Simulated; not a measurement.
# Sensitivity of the gradients in Ca3C3Cl2 to the input

Cell: a computed structure from the Materials Project (it need not be an observed phase), atoms as given.

Space group Cmcm (No. 63); a = 3.8405, b = 13.4200, c = 11.5230 Å.

| site | Wyckoff | site symmetry | x | y | z |
| --- | --- | --- | --- | --- | --- |
| Ca1 | 8f | m.. | 0.5000 | 0.8440 | 0.5611 |
| Ca5 | 4c | m2m | 0.5000 | 0.3790 | 0.2500 |
| C7 | 8f | m.. | 0.5000 | 0.2327 | 0.6354 |
| C11 | 4c | m2m | 0.5000 | 0.7573 | 0.2500 |
| Cl13 | 4c | m2m | 0.5000 | 0.9707 | 0.7500 |
| Cl15 | 4a | 2/m.. | 0.0000 | 0.0000 | 0.0000 |

One atom of each set is listed; the run and its k-mesh use a cell of 16 atoms with edges of 6.98, 6.98, 11.52 Å.

Reference run. The numbers come from a DFT calculation (PBE, plane waves and PAW, scalar-relativistic, 420 eV cutoff, Γ-centred 9×9×3 k-points, Fermi–Dirac smearing 0.05 eV).

**Question.** The input is changed as follows: `total_charge`: not typed → -1; `scf.occupations.method`: fermi_dirac → methfessel_paxton; `scf.occupations.width`: 0.05 → 0.025; `basis.xc_grid`: not typed → 4. What happens to V_zz (10²¹ V/m²) and η?

**Answer.** 

| site | V_zz reference | η reference | V_zz changed | η changed |
| --- | --- | --- | --- | --- |
| Ca1 | -1.61 | 0.83 | 1.52 | 0.75 |
| Ca5 | -1.63 | 0.57 | -1.43 | 0.19 |
| C7 | -1.67 | 0.01 | -1.72 | 0.12 |
| C11 | -4.25 | 0.04 | -3.93 | 0.07 |
| Cl13 | 2.55 | 0.16 | 2.12 | 0.30 |
| Cl15 | 3.32 | 0.85 | -2.63 | 0.90 |

The largest change of V_zz along a kept axis is on Cl13, from 2.55 to 2.12. The whole tensor moves most on Cl15, by 0.87 along its most changed direction. In per cent, |V_zz| changes by -7 on C, -17 on Cl (all sites that start above 2, bar those whose gradient vanishes or changes sign or whose main axis turns by over 40°). Where |V_zz| stays above 0.1 and the axes keep their order, η moves most on Ca5, from 0.57 to 0.19. On Cl15, Ca1 the largest principal value lies along another axis in the second run, so the two V_zz can't be compared directly. The changed cell holds a charge of -1 on a uniform background, so it isn't the neutral crystal. It has an odd number of electrons and no spin polarisation, so the extra carrier is shared by both spins and spread out, where a real one carries spin and can localise. At these positions the changed run has forces up to 0.7 eV/Å, so its atoms aren't at their own equilibrium. The gap no longer holds the Fermi energy in the changed run, so its gradients also hang on the k-mesh and the smearing. SCF iterations: 7 and 9.

On the reference run: The largest force is 0.3 eV/Å, so the atoms aren't at the calculated equilibrium and relaxing them would move these values.

Of two timed runs behind this (inputs of 16 atoms), the shorter needed 51 s of wall time and the longer 58 s, on one thread of Intel Xeon 6975P-C (Granite Rapids). Launch command: `dft run input.yaml --threads 1 --pin off --max-ram 2560MiB --backend cpu --events-out ev --progress --plain --runs-dir out`. The hosts were shared with other jobs. The program was a development build.
